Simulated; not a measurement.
**K2ZnH8N4 — field gradients at the nuclei**

The cell is a computed structure from the Materials Project (it need not be an observed phase).

Space group P-1 (No. 2); a = 6.9321, b = 7.5002, c = 8.1304 Å, α = 71.96°, β = 84.18°, γ = 64.18°.

```csv
site,Wyckoff,site symmetry,x,y,z
K1,2i,1,0.7483,0.5024,0.8606
K3,2i,1,0.6936,0.5742,0.3124
Zn,2i,1,0.7766,0.1068,0.2350
H7,2i,1,0.9195,0.7988,0.9162
H9,2i,1,0.9042,0.8335,0.7128
H11,2i,1,0.5159,0.1022,0.0513
H13,2i,1,0.7136,0.1121,0.9370
H15,2i,1,0.6834,0.1645,0.5218
H17,2i,1,0.4866,0.1403,0.4593
H19,2i,1,0.9036,0.2071,0.6466
H21,2i,1,0.9057,0.7444,0.4524
N23,2i,1,0.9875,0.2460,0.1838
N25,2i,1,0.5988,0.1928,0.0108
N27,2i,1,0.5751,0.2256,0.4190
N29,2i,1,0.9567,0.7867,0.3290
```

One atom of each set is listed.

All values are calculated (DFT, PBE, plane waves and PAW, scalar-relativistic, 420 eV cutoff, Γ-centred 3×3×3 k-points, fixed occupations), not measured.

Conventions: |V_zz| ≥ |V_yy| ≥ |V_xx|, η = (V_xx − V_yy)/V_zz, C_Q = eQV_zz/h.

39K: I = 3/2, Q = 60.30 mb; ⁶⁷Zn: I = 5/2, Q = 122.0 mb; H-2: I = 1, Q = 2.858 mb; N-14: I = 1, Q = 20.44 mb. Quadrupole moments are those of Pyykkö's year-2017 table.

(1) Give the quadrupolar parameters of the distinct sites.

Answers

(1) 

| site | atoms | first shell | V_zz (10²¹ V/m²) | η | C_Q (MHz) |
| --- | --- | --- | --- | --- | --- |
| K1 | 2 | 6 N at 2.84–3.08 Å | -0.93 | 0.53 | -1.35 |
| K3 | 2 | 6 N at 2.85–3.54 Å; also 1 Zn at 3.54 Å, 3 K at 3.82–3.84 Å | 1.56 | 0.66 | 2.27 |
| Zn | 2 | 4 N at 2.07–2.09 Å | -1.12 | 0.96 | -3.31 |
| H7 | 2 | 1 N at 1.03 Å | 3.58 | 0.11 | 0.247 |
| H9 | 2 | 1 N at 1.03 Å | 3.70 | 0.09 | 0.256 |
| H11 | 2 | 1 N at 1.03 Å | 3.59 | 0.10 | 0.248 |
| H13 | 2 | 1 N at 1.03 Å | 3.51 | 0.10 | 0.243 |
| H15 | 2 | 1 N at 1.03 Å | 3.63 | 0.10 | 0.251 |
| H17 | 2 | 1 N at 1.03 Å | 3.57 | 0.10 | 0.247 |
| H19 | 2 | 1 N at 1.03 Å | 3.64 | 0.10 | 0.251 |
| H21 | 2 | 1 N at 1.03 Å | 3.67 | 0.11 | 0.254 |
| N23 | 2 | 2 H at 1.03 Å, 1 Zn at 2.08 Å; also 3 K at 2.85–3.08 Å | -6.35 | 0.78 | -3.14 |
| N25 | 2 | 2 H at 1.03 Å, 1 Zn at 2.07 Å; also 3 K at 2.84–3.04 Å | -5.81 | 0.90 | -2.87 |
| N27 | 2 | 2 H at 1.03 Å, 1 Zn at 2.07 Å; also 3 K at 2.92–3.04 Å | -6.10 | 0.87 | -3.01 |
| N29 | 2 | 2 H at 1.03 Å, 1 Zn at 2.09 Å; also 2 K at 2.93–2.97 Å | -6.19 | 0.84 | -3.06 |

At H7, H9, H11, H13, H15 and H17 and others V_zz points along its bond to N (within 2°) in each case.

With a gap of 2.0 eV on this mesh, small gradients can still move by 0.1 × 10²¹ V/m² or more as the k-mesh gets denser. Where η is near 1 the sign of V_zz means little.

Timing: the run behind this (30 atoms in its input) took 14 min of wall time on one thread of Intel Xeon Platinum 8488C (Sapphire Rapids). Launch command: `dft run input.yaml --threads 1 --pin off --max-ram 3072MiB --backend cpu --events-out ev --progress --plain --runs-dir out`. The host was shared, and the program was a development build.
